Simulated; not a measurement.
**Ba2CoWO6 (Fm-3m): which magnetic order lies lowest**

The task here is to estimate one member of a computed series from the others.

Computed with an electronic-structure code (DFT PBE, scalar-relativistic, plane waves, PAW, unless a step's input says otherwise).

### The structure to begin with

The structure is cubic, space group Fm-3m (No. 225). The conventional cell has a = 8.140 Å, b = 8.140 Å, c = 8.140 Å, α = 90.00°, β = 90.00°, γ = 90.00°. Ba (site symmetry -43m) is surrounded by 12 O at 2.88 Å. Around Co (site symmetry m-3m) lie 6 O at 2.12 Å. W (site symmetry m-3m) is surrounded by 6 O at 1.95 Å. Around O (site symmetry 4mm) lie 1 W at 1.95 Å and 1 Co at 2.12 Å.

Coordinates:

```cif
data_structure
_symmetry_space_group_name_H-M 'Fm-3m'
_symmetry_Int_Tables_number 225
_cell_length_a 8.1402
_cell_length_b 8.1402
_cell_length_c 8.1402
_cell_angle_alpha 90.000
_cell_angle_beta 90.000
_cell_angle_gamma 90.000
_cell_volume 539.38
loop_
_atom_site_label
_atom_site_type_symbol
_atom_site_symmetry_multiplicity
_atom_site_Wyckoff_symbol
_atom_site_fract_x
_atom_site_fract_y
_atom_site_fract_z
_atom_site_occupancy
Ba1 Ba 8 c 0.25000 0.75000 0.75000 1
Co1 Co 4 a 0.00000 0.00000 0.00000 1
W1 W 4 b 0.50000 0.00000 0.00000 1
O1 O 24 e 0.26084 0.00000 0.00000 1
```

An earlier run at PBE left this cell at 13.485 Å³/atom and 0.00 GPa (6×6×6 mesh).

Set-up of the first run:

input.yaml reads:

```yaml
crystal:
  lattice:
    - [-4.070079534, -4.070079534, 8.140159068]
    - [-8.140159068, -4.070079534, 4.070079534]
    - [-4.070079534, -8.140159068, 4.070079534]
  atoms:
    - { symbol: Ba, position: [0.625, -0.375, -0.375] }
    - { symbol: Ba, position: [1.875, -1.125, -1.125] }
    - { symbol: Co, position: [0.0, 0.0, 0.0], spin: 3.0 }
    - { symbol: W, position: [1.25, -0.75, -0.75] }
    - { symbol: O, position: [1.1304185283, -0.391255585, -0.8695814717] }
    - { symbol: O, position: [1.1304185283, -0.8695814717, -0.391255585] }
    - { symbol: O, position: [1.3695814717, -1.108744415, -0.6304185283] }
    - { symbol: O, position: [1.3695814717, -0.6304185283, -1.108744415] }
    - { symbol: O, position: [0.891255585, -0.6304185283, -0.6304185283] }
    - { symbol: O, position: [1.608744415, -0.8695814717, -0.8695814717] }
    - { symbol: Ba, position: [1.125, 0.125, 0.125] }
    - { symbol: Ba, position: [2.375, -0.625, -0.625] }
    - { symbol: Co, position: [0.5, 0.5, 0.5], spin: 3.0 }
    - { symbol: W, position: [1.75, -0.25, -0.25] }
    - { symbol: O, position: [1.6304185283, 0.108744415, -0.3695814717] }
    - { symbol: O, position: [1.6304185283, -0.3695814717, 0.108744415] }
    - { symbol: O, position: [1.8695814717, -0.608744415, -0.1304185283] }
    - { symbol: O, position: [1.8695814717, -0.1304185283, -0.608744415] }
    - { symbol: O, position: [1.391255585, -0.1304185283, -0.1304185283] }
    - { symbol: O, position: [2.108744415, -0.3695814717, -0.3695814717] }
basis:
  ecutwfc: 420
  ecutrho_ratio: 4
kpoints:
  mp_grid: { grid: [4, 4, 4] }
hamiltonian:
  xc: pbe
scf:
  occupations: { method: gaussian, width: 0.05 }
  lower_state_search: "off"
output:
  forces: true
  stress: true
  eigenvalues: true
  populations: true
magnetization:
  spin_polarized: true
```

Started as:

```console
dft run input.yaml --threads 4 --pin off --max-ram 10240MiB --backend cpu --events-out ev --progress --plain --runs-dir out
```

Among the steps run: Ferromagnetic, larger cell; Antiferromagnetic, propagation vector (1/2, 1/2, -1/2); Antiferromagnetic, propagation vector (1, 0, 0); No spin polarisation.

One of the session's tables, all rows but one given; the rest of the session is left out.

It belongs to the step «The orders side by side». 

| order | above the lowest (meV/atom) | largest moment (μB) | pressure (GPa) |
| --- | --- | --- | --- |
| ferromagnetic | ? | ? | ? |
| antiferromagnetic, propagation vector (1/2, 1/2, -1/2) | 0.0 | 2.51 | 0.4 |
| antiferromagnetic, propagation vector (1, 0, 0) | 10.0 | 2.54 | 0.2 |
| no spin polarisation | 82.0 | 0.00 | -2.9 |

Estimate the missing values for ferromagnetic.

The run gave: above the lowest (meV/atom): 3.3; largest moment (μB): 2.53; pressure (GPa): 0.0. In the column «above the lowest (meV/atom)» it lies between antiferromagnetic, propagation vector (1/2, 1/2, -1/2) (0.0) and antiferromagnetic, propagation vector (1, 0, 0) (10.0).

The first row is the run of the earlier session that started with parallel moments (-3082.2818 eV/atom).

Caveats from the session: Only these orders were tried, at zero temperature; the one found in experiment may not be among them.

Wall times with 10 to 20 atoms in the input, where recorded: PBE single point (5 runs), 1.7 to 91 s each; PBE cell relaxation (2 runs), 36 s to 5.2 min each. They ran on 4 threads of Arm Neoverse V2. Each time covers all that its run computed. The hosts were shared, so the times are rough. The program was a development build.
